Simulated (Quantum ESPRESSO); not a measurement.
# HfSeS (P3m1) in Quantum ESPRESSO: further runs

The runs below take HfSeS through band structure, with LDA, PBEsol, r2SCAN.

Everything below comes from runs of Quantum ESPRESSO 7.5. Logs are shortened: lines on timing, memory, paths and dates and some standing lists are left out, and cuts for length are marked.

## (1) The structure

Symmetry: P3m1, No. 156, trigonal system. Conventional cell: a = 3.702 Å, b = 3.702 Å, c = 6.283 Å, α = 90.00°, β = 90.00°, γ = 120.00°. Hf (site symmetry 3m) is surrounded by 3 S at 2.54 Å and 3 Se at 2.67 Å. Around Se (site symmetry 3m) lie 3 Hf at 2.67 Å. S (site symmetry 3m) is surrounded by 3 Hf at 2.54 Å.

The cell comes from a database or a generator and needn't be the stable form of this composition.

## (2) Band structure, LDA

pw.in reads:

```
&CONTROL
  calculation = 'scf'
  prefix = 'pwscf'
  outdir = './tmp'
  pseudo_dir = './pseudo'
  tprnfor = .true.
  tstress = .true.
  disk_io = 'low'
/
&SYSTEM
  ibrav = 0
  celldm(1) = 8
  nat = 3
  ntyp = 3
  ecutwfc = 45
  ecutrho = 360
  nbnd = 19
  occupations = 'smearing'
  smearing = 'fd'
  degauss = 0.00367493
/
&ELECTRONS
  conv_thr = 6d-10
  electron_maxstep = 120
  mixing_beta = 0.5
/
ATOMIC_SPECIES
Hf   178.4900 hf_lda_v1.uspp.F.UPF
Se    78.9710 se_lda_v1.uspp.F.UPF
S     32.0600 s_lda_v1.4.uspp.F.UPF
CELL_PARAMETERS alat
  0.8744803936244   0.0000000000000   0.0000000000000
 -0.4372401968240   0.7573222359975   0.0000000000000
  0.0000000000000   0.0000000000000   1.4841817545341
ATOMIC_POSITIONS crystal
Hf     0.0000000000    0.0000000000    0.9881210900
Se     0.3333333333    0.6666666667    0.2424842600
S      0.6666666667    0.3333333333    0.7693946500
K_POINTS automatic
8 8 5 0 0 0
```

bands.in reads:

```
&CONTROL
  calculation = 'bands'
  prefix = 'pwscf'
  outdir = './tmp'
  pseudo_dir = './pseudo'
  disk_io = 'low'
  verbosity = 'high'
/
&SYSTEM
  ibrav = 0
  celldm(1) = 8
  nat = 3
  ntyp = 3
  ecutwfc = 45
  ecutrho = 360
  nbnd = 19
  occupations = 'smearing'
  smearing = 'fd'
  degauss = 0.00367493
/
&ELECTRONS
  conv_thr = 1d-08
  electron_maxstep = 120
  mixing_beta = 0.5
  diago_full_acc = .true.
  startingwfc = 'random'
/
ATOMIC_SPECIES
Hf   178.4900 hf_lda_v1.uspp.F.UPF
Se    78.9710 se_lda_v1.uspp.F.UPF
S     32.0600 s_lda_v1.4.uspp.F.UPF
CELL_PARAMETERS alat
  0.8744803936244   0.0000000000000   0.0000000000000
 -0.4372401968240   0.7573222359975   0.0000000000000
  0.0000000000000   0.0000000000000   1.4841817545341
ATOMIC_POSITIONS crystal
Hf     0.0000000000    0.0000000000    0.9881210900
Se     0.3333333333    0.6666666667    0.2424842600
S      0.6666666667    0.3333333333    0.7693946500
K_POINTS crystal
60
 0.0000000000  0.0000000000  0.0000000000 1
 0.0625000000  0.0000000000  0.0000000000 1
 0.1250000000  0.0000000000  0.0000000000 1
 0.1875000000  0.0000000000  0.0000000000 1
 0.2500000000  0.0000000000  0.0000000000 1
 0.3125000000  0.0000000000  0.0000000000 1
 0.3750000000  0.0000000000  0.0000000000 1
 0.4375000000  0.0000000000  0.0000000000 1
 0.5000000000  0.0000000000  0.0000000000 1
 0.4583333333  0.0833333333  0.0000000000 1
 0.4166666667  0.1666666667  0.0000000000 1
 0.3750000000  0.2500000000  0.0000000000 1
 0.3333333333  0.3333333333  0.0000000000 1
 0.2962962963  0.2962962963  0.0000000000 1
 0.2592592593  0.2592592593  0.0000000000 1
 0.2222222222  0.2222222222  0.0000000000 1
 0.1851851852  0.1851851852  0.0000000000 1
 0.1481481481  0.1481481481  0.0000000000 1
 0.1111111111  0.1111111111  0.0000000000 1
 0.0740740741  0.0740740741  0.0000000000 1
 0.0370370370  0.0370370370  0.0000000000 1
 0.0000000000  0.0000000000  0.0000000000 1
 0.0000000000  0.0000000000  0.1250000000 1
 0.0000000000  0.0000000000  0.2500000000 1
 0.0000000000  0.0000000000  0.3750000000 1
 0.0000000000  0.0000000000  0.5000000000 1
 0.0625000000  0.0000000000  0.5000000000 1
 0.1250000000  0.0000000000  0.5000000000 1
 0.1875000000  0.0000000000  0.5000000000 1
 0.2500000000  0.0000000000  0.5000000000 1
 0.3125000000  0.0000000000  0.5000000000 1
 0.3750000000  0.0000000000  0.5000000000 1
 0.4375000000  0.0000000000  0.5000000000 1
 0.5000000000  0.0000000000  0.5000000000 1
 0.4666666667  0.0666666667  0.5000000000 1
 0.4333333333  0.1333333333  0.5000000000 1
 0.4000000000  0.2000000000  0.5000000000 1
 0.3666666667  0.2666666667  0.5000000000 1
 0.3333333333  0.3333333333  0.5000000000 1
 0.3030303030  0.3030303030  0.5000000000 1
 0.2727272727  0.2727272727  0.5000000000 1
 0.2424242424  0.2424242424  0.5000000000 1
 0.2121212121  0.2121212121  0.5000000000 1
 0.1818181818  0.1818181818  0.5000000000 1
 0.1515151515  0.1515151515  0.5000000000 1
 0.1212121212  0.1212121212  0.5000000000 1
 0.0909090909  0.0909090909  0.5000000000 1
 0.0606060606  0.0606060606  0.5000000000 1
 0.0303030303  0.0303030303  0.5000000000 1
 0.0000000000  0.0000000000  0.5000000000 1
 0.5000000000  0.0000000000  0.5000000000 1
 0.5000000000  0.0000000000  0.3750000000 1
 0.5000000000  0.0000000000  0.2500000000 1
 0.5000000000  0.0000000000  0.1250000000 1
 0.5000000000  0.0000000000  0.0000000000 1
 0.3333333333  0.3333333333  0.0000000000 1
 0.3333333333  0.3333333333  0.1250000000 1
 0.3333333333  0.3333333333  0.2500000000 1
 0.3333333333  0.3333333333  0.3750000000 1
 0.3333333333  0.3333333333  0.5000000000 1
```

Potentials or basis: GBRV 1.5 LDA.

On the command line:

```bash
> OMP_NUM_THREADS=1 mpirun -n 2 pw.x -nk 2 -in pw.in > pw.out
> OMP_NUM_THREADS=1 mpirun -n 2 pw.x -nk 2 -in bands.in > bands.out
```

pw.out:

```text
This program is part of the open-source Quantum ESPRESSO suite
     for quantum simulation of materials; please cite
[... 13 lines left out ...]
     --------------------
     sticks:   dense  smooth     PW     G-vecs:    dense   smooth      PW
     Sum        1213     595    187                58091    20481    3309

     Using Slab Decomposition

     bravais-lattice index     =            0
     lattice parameter (alat)  =       8.0000  a.u.
     unit-cell volume          =     503.2547 (a.u.)^3
     number of atoms/cell      =            3
     number of atomic types    =            3
     number of electrons       =        24.00
     number of Kohn-Sham states=           19
     kinetic-energy cutoff     =      45.0000  Ry
     charge density cutoff     =     360.0000  Ry
     scf convergence threshold =      6.0E-10
     mixing beta               =       0.5000
     number of iterations used =            8  plain     mixing
     Exchange-correlation=  SLA  PZ   NOGX NOGC
                           (   1   1   0   0   0   0   0)

     celldm(1)=   8.000000  celldm(2)=   0.000000  celldm(3)=   0.000000
     celldm(4)=   0.000000  celldm(5)=   0.000000  celldm(6)=   0.000000

     crystal axes: (cart. coord. in units of alat)
               a(1) = (   0.874480   0.000000   0.000000 )
               a(2) = (  -0.437240   0.757322   0.000000 )
               a(3) = (   0.000000   0.000000   1.484182 )

     reciprocal axes: (cart. coord. in units 2 pi/alat)
               b(1) = (  1.143536  0.660221 -0.000000 )
               b(2) = (  0.000000  1.320442  0.000000 )
               b(3) = (  0.000000 -0.000000  0.673772 )

     PseudoPot. # 1 for Hf read from file:
     hf_lda_v1.uspp.F.UPF
     Pseudo is Ultrasoft + core correction, Zval = 12.0
     Generated by new atomic code, or converted to UPF format
     Using radial grid of  921 points,  8 beta functions with:
                l(1) =   0
                l(2) =   0
                l(3) =   0
                l(4) =   1
                l(5) =   1
                l(6) =   2
                l(7) =   2
                l(8) =   3
     Q(r) pseudized with  6 coefficients,  rinner =    1.200   1.200   1.200
                                                       1.200   1.200   1.200
                                                       1.200

     PseudoPot. # 2 for Se read from file:
     se_lda_v1.uspp.F.UPF
     Pseudo is Ultrasoft + core correction, Zval =  6.0
     Generated by new atomic code, or converted to UPF format
     Using radial grid of  877 points,  6 beta functions with:
                l(1) =   0
                l(2) =   0
                l(3) =   1
                l(4) =   1
                l(5) =   2
                l(6) =   2
     Q(r) pseudized with  8 coefficients,  rinner =    1.300   1.300   1.300
                                                       1.300   1.300

     PseudoPot. # 3 for S  read from file:
     s_lda_v1.4.uspp.F.UPF
     Pseudo is Ultrasoft + core correction, Zval =  6.0
     Generated by new atomic code, or converted to UPF format
     Using radial grid of  907 points,  6 beta functions with:
                l(1) =   0
                l(2) =   0
                l(3) =   1
                l(4) =   1
                l(5) =   2
                l(6) =   2
     Q(r) pseudized with  8 coefficients,  rinner =    1.300   1.300   1.300
                                                       1.300   1.300

     atomic species   valence    mass     pseudopotential
     Hf               12.00   178.49000     Hf( 1.00)
     Se                6.00    78.97100     Se( 1.00)
     S                 6.00    32.06000     S ( 1.00)

      6 Sym. Ops. (no inversion) found

   Cartesian axes

     site n.     atom                  positions (alat units)
         1        Hf     tau(   1) = (   0.0000000   0.0000000   1.4665513  )
         2        Se     tau(   2) = (  -0.0000000   0.5048815   0.3598907  )
         3        S      tau(   3) = (   0.4372402   0.2524407   1.1419215  )

     number of k points=    40  Fermi-Dirac smearing, width (Ry)=  0.0037
                       cart. coord. in units 2pi/alat
        k(    1) = (   0.0000000   0.0000000   0.0000000), wk =   0.0062500
        k(    2) = (   0.0000000   0.0000000   0.1347544), wk =   0.0125000
        k(    3) = (   0.0000000   0.0000000   0.2695088), wk =   0.0125000
        k(    4) = (   0.0000000   0.1650552   0.0000000), wk =   0.0375000
        k(    5) = (   0.0000000   0.1650552   0.1347544), wk =   0.0375000
        k(    6) = (   0.0000000   0.1650552   0.2695088), wk =   0.0375000
[... 32 lines left out ...]
        k(   39) = (  -0.1429420  -0.5776933   0.1347544), wk =   0.0750000
        k(   40) = (  -0.1429420  -0.5776933   0.2695088), wk =   0.0750000

     Dense  grid:    58091 G-vectors     FFT dimensions: (  45,  45,  72)

     Smooth grid:    20481 G-vectors     FFT dimensions: (  30,  30,  54)

     Check: negative core charge=   -0.000003

     Initial potential from superposition of free atoms

     starting charge      21.9999, renormalised to      24.0000

     negative rho (up, down):  1.160E-01 0.000E+00
     Starting wfcs are   21 randomized atomic wfcs

     Self-consistent Calculation

     iteration #  1     ecut=    45.00 Ry     beta= 0.50
     Davidson diagonalization with overlap
     ethr =  1.00E-02,  avg # of iterations =  3.9

     negative rho (up, down):  1.109E-01 0.000E+00

     total energy              =    -226.01071500 Ry
     estimated scf accuracy    <       1.04748684 Ry

     iteration #  2     ecut=    45.00 Ry     beta= 0.50
     Davidson diagonalization with overlap
     ethr =  4.36E-03,  avg # of iterations =  2.0

     negative rho (up, down):  1.112E-01 0.000E+00

     total energy              =    -226.12059503 Ry
     estimated scf accuracy    <       0.19090750 Ry

     iteration #  3     ecut=    45.00 Ry     beta= 0.50
     Davidson diagonalization with overlap
     ethr =  7.95E-04,  avg # of iterations =  2.0

     negative rho (up, down):  1.119E-01 0.000E+00

     total energy              =    -226.15683333 Ry
     estimated scf accuracy    <       0.09313717 Ry

     iteration #  4     ecut=    45.00 Ry     beta= 0.50
     Davidson diagonalization with overlap
     ethr =  3.88E-04,  avg # of iterations =  1.9
[... 46 lines left out ...]
     negative rho (up, down):  1.130E-01 0.000E+00

     total energy              =    -226.17519881 Ry
     estimated scf accuracy    <       0.00000015 Ry

     iteration # 10     ecut=    45.00 Ry     beta= 0.50
     Davidson diagonalization with overlap
     ethr =  6.15E-10,  avg # of iterations =  1.9

     negative rho (up, down):  1.130E-01 0.000E+00

     total energy              =    -226.17519884 Ry
     estimated scf accuracy    <          4.4E-09 Ry

     iteration # 11     ecut=    45.00 Ry     beta= 0.50
     Davidson diagonalization with overlap
     ethr =  1.81E-11,  avg # of iterations =  7.2

     negative rho (up, down):  1.130E-01 0.000E+00

     End of self-consistent calculation

          k = 0.0000 0.0000 0.0000 (  2587 PWs)   bands (ev):

   -55.6885 -24.3543 -24.2707 -24.2707  -6.7031  -5.2316   1.7753   3.6964
     3.6964   6.3039   6.6373   6.6373   8.1470   8.1470   8.6982  11.0241
    11.7487  11.7487  11.9805

          k = 0.0000 0.0000 0.1348 (  2593 PWs)   bands (ev):

   -55.6885 -24.3543 -24.2707 -24.2707  -6.6573  -5.3116   2.0102   3.7038
     3.7038   5.7439   6.6072   6.6072   8.1391   8.1391   8.8324  11.5116
    11.8457  11.8457  12.1420

          k = 0.0000 0.0000 0.2695 (  2546 PWs)   bands (ev):

   -55.6885 -24.3542 -24.2706 -24.2706  -6.5714  -5.4511   2.5110   3.7159
     3.7159   4.8685   6.5593   6.5593   8.1261   8.1261   8.9299  12.0125
    12.0125  12.0670  12.9176

          k = 0.0000 0.1651 0.0000 (  2593 PWs)   bands (ev):

   -55.6878 -24.3496 -24.2944 -24.2760  -6.5356  -5.2423   1.9851   3.4466
     3.7757   5.4729   6.1853   6.3862   8.1351   8.6684   9.0170  11.1129
    11.6974  11.9103  13.2096

          k = 0.0000 0.1651 0.1348 (  2576 PWs)   bands (ev):

   -55.6878 -24.3496 -24.2944 -24.2760  -6.4922  -5.3121   2.1758   3.4342
     3.7689   5.3807   6.0529   6.2069   8.1205   8.6619   9.2731  11.0580
    11.6334  12.3244  13.3528
[... 165 lines left out ...]
   -55.6861 -24.3520 -24.3375 -24.2888  -6.0506  -5.3342   2.6706   2.9395
     3.9390   4.0657   5.5794   5.7123   7.7983   9.3739   9.4959  11.5536
    12.0121  13.2849  14.1183

          k = 0.0000-0.3301 0.2695 (  2575 PWs)   bands (ev):

   -55.6861 -24.3520 -24.3375 -24.2889  -5.9769  -5.4252   2.6731   2.9627
     3.9229   4.2243   5.5569   5.6047   7.7400   9.4033   9.7040  11.2288
    11.9038  13.3656  13.8555

          k = 0.0000-0.4952 0.1348 (  2569 PWs)   bands (ev):

   -55.6843 -24.4076 -24.3265 -24.3017  -5.5908  -5.3054   2.0259   3.1532
     3.9355   3.9473   4.9296   5.4033   7.5350   9.8359   9.9391  12.0701
    12.2807  12.9660  13.8020

          k = 0.0000-0.4952 0.2695 (  2570 PWs)   bands (ev):

   -55.6843 -24.4076 -24.3265 -24.3017  -5.5922  -5.2991   1.9382   2.9435
     3.9055   4.2109   5.1833   5.4778   7.4499   9.8572   9.9378  11.9627
    12.0548  12.6212  13.1325

          k =-0.1429-0.4126 0.1348 (  2574 PWs)   bands (ev):

   -55.6848 -24.3827 -24.3303 -24.3063  -5.7157  -5.3322   2.5334   2.9736
     3.6361   4.0464   4.9058   5.4552   8.2367   9.1058  10.0950  11.3391
    12.3336  13.6431  14.2308

          k =-0.1429-0.4126 0.2695 (  2567 PWs)   bands (ev):

   -55.6848 -24.3827 -24.3303 -24.3063  -5.6573  -5.3947   2.4129   2.8669
     3.8076   4.2344   4.9315   5.4550   8.1610   9.1009  10.0992  11.3879
    11.8326  13.7055  13.9390

          k =-0.1429-0.5777 0.1348 (  2558 PWs)   bands (ev):

   -55.6836 -24.4177 -24.3224 -24.3195  -5.4510  -5.2164   1.8338   3.1297
     3.8078   4.1540   4.6516   4.9640   8.0688   9.6841  10.0228  11.6121
    12.3991  13.3943  13.8523

          k =-0.1429-0.5777 0.2695 (  2555 PWs)   bands (ev):

   -55.6836 -24.4177 -24.3224 -24.3195  -5.4812  -5.1797   1.7862   2.9496
     3.7987   4.2019   4.8408   5.1893   7.9245   9.6843  10.0227  11.6140
    12.3751  13.0656  13.3354

     the Fermi energy is     6.9665 ev

!    total energy              =    -226.17519885 Ry
     estimated scf accuracy    <          2.7E-10 Ry
     smearing contrib. (-TS)   =      -0.00000277 Ry
     internal energy E=F+TS    =    -226.17519609 Ry

     The total energy is F=E-TS. E is the sum of the following terms:
     one-electron contribution =     -60.26746595 Ry
     hartree contribution      =      37.43072215 Ry
     xc contribution           =    -112.98179123 Ry
     ewald contribution        =     -90.35666107 Ry

     convergence has been achieved in  11 iterations

     negative rho (up, down):  1.130E-01 0.000E+00

     Forces acting on atoms (cartesian axes, Ry/au):

     atom    1 type  1   force =     0.00000000   -0.00000000   -0.00291313
     atom    2 type  2   force =     0.00000000   -0.00000000   -0.00619106
     atom    3 type  3   force =     0.00000000   -0.00000000    0.00910419

     Total force =     0.011389     Total SCF correction =     0.000030

     Computing stress (Cartesian axis) and pressure

     negative rho (up, down):  1.130E-01 0.000E+00
          total   stress  (Ry/bohr**3)                   (kbar)     P=      -38.36
  -0.00029633  -0.00000000   0.00000000          -43.59       -0.00        0.00
  -0.00000000  -0.00029633   0.00000000           -0.00      -43.59        0.00
   0.00000000  -0.00000000  -0.00018972            0.00       -0.00      -27.91

=------------------------------------------------------------------------------=
   JOB DONE.
=------------------------------------------------------------------------------=
```

Run time: 50 s. Hardware: 2 MPI ranks of Intel Xeon 6975P-C (Granite Rapids), shared host; peak memory 0.56 GiB.

What came out:

```yaml
Free_energy: -3077.2703 eV
Pressure: -3.8 GPa
Largest_force: 0.234 eV/Å
Band_gap_on_the_k_mesh: 0.69 eV, indirect (least direct gap 1.51 eV)
Band_gap_along_the_path: 0.67 eV, indirect (least direct gap 1.51 eV)
```

Forces on the atoms (eV/Å):
```
Hf   0.000  0.000 -0.075
Se   0.000  0.000 -0.159
S    0.000  0.000  0.234
```

Stress tensor (GPa, compression positive):
```
-4.36  0.00  0.00
 0.00 -4.36  0.00
 0.00  0.00 -2.79
```

Levels at the corners of the path, in eV from the valence-band top:
```tsv
point	band 10	band 11	band 12	band 13	band 14	band 15
Γ	-0.33	0.00	0.00	1.51	1.51	2.06
M	-2.71	-1.99	-1.26	0.82	3.38	3.40
K	-2.43	-2.13	-1.95	2.10	2.94	3.35
Γ	-0.33	0.00	0.00	1.51	1.51	2.06
A	-1.94	-0.09	-0.09	1.49	1.49	2.30
L	-2.56	-1.19	-1.11	0.67	3.38	3.41
H	-2.34	-2.04	-1.96	2.21	2.73	2.90
A	-1.94	-0.09	-0.09	1.49	1.49	2.30
L	-2.56	-1.19	-1.11	0.67	3.38	3.41
M	-2.71	-1.99	-1.26	0.82	3.38	3.40
K	-2.43	-2.13	-1.95	2.10	2.94	3.35
H	-2.34	-2.04	-1.96	2.21	2.73	2.90
```

Caveat: some levels on the path didn't converge; spin-orbit coupling is left out, which moves the levels of the heavy elements.

(Part 1 of 2 ends here.)
